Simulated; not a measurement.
Runs of the program on AgAu. The structure is hexagonal, space group P-6m2 (No. 187). The conventional cell has a = 2.935 Å, b = 2.935 Å, c = 4.697 Å, α = 90.00°, β = 90.00°, γ = 120.00°. Au (site symmetry -6m2) has 6 Ag at 2.90 Å and 6 Au at 2.94 Å as nearest neighbours. Around Ag (site symmetry -6m2) lie 6 Au at 2.90 Å and 6 Ag at 2.94 Å. The cell comes from a database or a generator and needn't be the stable form of this composition.

| task | spin | cell | target pressure (GPa) | points for each segment of the path | gap on the mesh (eV) | pressure (GPa) |
| --- | --- | --- | --- | --- | --- | --- |
| relaxation of cell and atoms | off | relaxed to 20 GPa | 20 | - | none | 20.0 |
| relaxation of cell and atoms | off | relaxed | 0 | - | none | 0.0 |
| band structure | SOC, no magnetisation | as given | - | 14 | none | -5.8 |
| relaxation of cell and atoms | off | relaxed to 2 GPa | 2 | - | none | 2.0 |
| relaxation of cell and atoms | off | relaxed to 30 GPa | 30 | - | none | 30.0 |
| relaxation of cell and atoms | off | relaxed to 5 GPa | 5 | - | none | 5.0 |
| band structure | off | as given | - | 14 | none | (a) |
| relaxation of cell and atoms | off | relaxed to 10 GPa | 10 | - | none | 10.0 |

Alike in all rows: level PBEsol; potentials or basis built-in PAW; k mesh 10 × 10 × 6; cutoff (eV) 420; smearing fermi-dirac 0.05 eV.

Estimate the missing entries.

(a) -4.9.

Caveats: the PAW data sets come from PBE, with cores solved anew for the run's functional, which leaves a small shift of forces and pressure; the plane-wave basis is chosen anew once the cell has moved, so the energies of steps on either side of that aren't comparable (some runs); spin-orbit coupling is left out, which moves the levels of the heavy elements (some runs).

A k mesh can miss the band edges, and rows without SOC leave out spin-orbit coupling on Ag, Au.

A gap of «none» marks a metal or a gap under the smearing width.

Wall times with 2 atoms in the input: PBEsol band structure, 7.8 s; PBEsol cell relaxation (6 runs), 16 to 20 s each; PBEsol band structure with spin-orbit coupling, 32 s. They ran on 2 threads of Arm Neoverse V1. Launch command: `dft run input.yaml --threads 2 --pin off --max-ram 5632MiB --backend cpu --events-out ev --progress --plain --runs-dir out`. The times give a sense of scale, and aren't a controlled comparison. The hosts were shared, and the program was a development build.
